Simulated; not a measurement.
HfTaCN: band structure with PBEsol

HfTaCN:

```
CELL_PARAMETERS angstrom
1.59696 0.92200 5.23866
-1.59696 0.92200 5.23866
0.00000 -1.84401 5.23866
ATOMIC_POSITIONS crystal
Ta 0.25366 0.25366 0.25366
Hf 0.74708 0.74708 0.74708
N 0.50174 0.50174 0.50174
C 0.99753 0.99753 0.99753
```

The cell comes from a database or a generator and needn't be the stable form of this composition.

* Program: an electronic-structure code
* Task: band structure
* Functional: PBEsol
* Potentials or basis: all-electron LAPW, scalar-relativistic
* Cutoff: 308 eV (chosen from the basis error)
* Basis error allowed: 0.002 eV/atom
* k mesh: 10 × 10 × 10
* Occupations: fermi-dirac, width 0.05 eV
* Spin: no spin polarisation

```yaml
Pressure: -8.1 GPa
Largest_force: 0.152 eV/Å
Band_gap_along_the_path: none (metal or under the smearing width)
```

Forces in eV/Å, atoms in the order of the input:
```
Ta   0.000  0.000 -0.152
Hf   0.000  0.000  0.086
N    0.000  0.000  0.118
C    0.000  0.000 -0.052
```

Stress tensor (GPa, compression positive):
```
-8.25  0.00  0.00
 0.00 -8.25  0.00
 0.00  0.00 -7.66
```

Levels at the corners of the path, in eV from the Fermi level:
| point | band 47 | band 48 | band 49 | band 50 | band 51 | band 52 |
| --- | --- | --- | --- | --- | --- | --- |
| Γ | -1.62 | -1.62 | -0.76 | -0.76 | -0.68 | 1.41 |
| L | -4.49 | -3.73 | -1.16 | 0.32 | 2.92 | 3.16 |
| B1 | -4.66 | -4.03 | 0.23 | 0.62 | 2.17 | 3.50 |

It took 110 s on 2 threads of Arm Neoverse V2 (shared host), peak memory 0.9 GiB.

Caveat: spin-orbit coupling is left out, which moves the levels of the heavy elements.
